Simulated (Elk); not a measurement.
An Elk run on ZrOs with settings drawn from a wide range, so not all are converged; totals and levels move with the basis, and no second program has checked them. These are results of DFT, revPBE, all-electron APW+lo, Dirac cores, scalar-relativistic bands in Elk 11.2.3 with local patches, not measurements. Elk's input is in atomic units.

Command: `OMP_NUM_THREADS=1 elk` The run took 66 s on 1 thread of Arm Neoverse V1, on a shared host, peak memory 0.1 GiB.

```
tasks
  0
  110
  115
  10

xctype
  21

rgkmax
  7

gmaxvr
  10

lmaxapw
  12

lmaxo
  8

lmaxi
  3

nrmtscf
  2.5

nempty
  8

epspot
  1e-06

epsengy
  0.0001

maxscl
  100

swidth
  0.004

stype
  0

lradstp
  4

mixtype
  3

hmaxvr
  4

tforce
  .false.

sppath
  './'

avec
  6.16617634465 0.00000000000 0.00000000000
  0.00000000000 6.16617634465 0.00000000000
  0.00000000000 0.00000000000 6.16617634465

atoms
  2
  'Zr.in'
  1
  0.500000000000 0.500000000000 0.500000000000   0.000 0.000 0.000
  'Os.in'
  1
  0.000000000000 0.000000000000 0.000000000000   0.000 0.000 0.000

ngridk
  10 10 10

wplot
  120 100 1
  -0.55 0.3
```

Muffin-tin radii in the species files: Zr 2.25, Os 2.42 bohr.

The cell comes from COD entry 1523503, which wasn't checked; take it as a given geometry.

No spin–orbit coupling, which matters for the heavy atoms here.

Problem. What does the run give?

Solution. It converged; total energy -20881.7351 Ha, charge error 0.0000 e; sphere charges Zr1 37.13, Os2 74.00 e; gap none; Zr1 core levels 1s 17812.3, 2s 2462.6, 2p1/2 2253.4, 2p3/2 2167.6, 3s 398.7, 3p1/2 320.9, 3p3/2 307.2, 3d3/2 170.2, 3d5/2 167.7 eV below the Fermi level; 16 SCF iterations.
